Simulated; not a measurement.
**GeAs: what relativity and spin–orbit coupling change**

```
Ge As
1.0
    -1.85750    1.85750    2.91600
     1.85750   -1.85750    2.91600
     1.85750    1.85750   -2.91600
Ge As
1 1
Direct
  0.00000 0.00000 0.00000
  0.41400 0.41400 0.00000
```

Atom numbers follow the list: Ge1, As2.

The geometry is COD entry 1528444, unchecked; take it as a test cell.

One fixed cell is solved with PBE by LAPW (all electrons) under different relativistic treatments. Pressure is positive in compression.

Settings: a Γ-centred 14×14×14 k mesh, Fermi–Dirac smearing of 0.05 eV, basis error target 0.5 meV/atom, no spin polarisation.

| setting | P (GPa) | force Ge1 z (eV/Å) |
| --- | --- | --- |
| scalar-relativistic | 3.61 | -0.696 |
| non-relativistic | 3.58 | ? |
| with spin–orbit coupling | 3.62 | -0.695 |
| scalar-relativistic, inner shells corrected to Dirac | 3.61 | -0.697 |

What belongs in the row "non-relativistic", column "force Ge1 z (eV/Å)"?

-0.713.

Timing: 4 timed runs behind this (inputs of 2 atoms) took 2.1 to 13 min of wall time each, on one thread of AMD EPYC 7R43 (Zen 3) or Arm Neoverse V1. The hosts were shared, and the program was a development build.
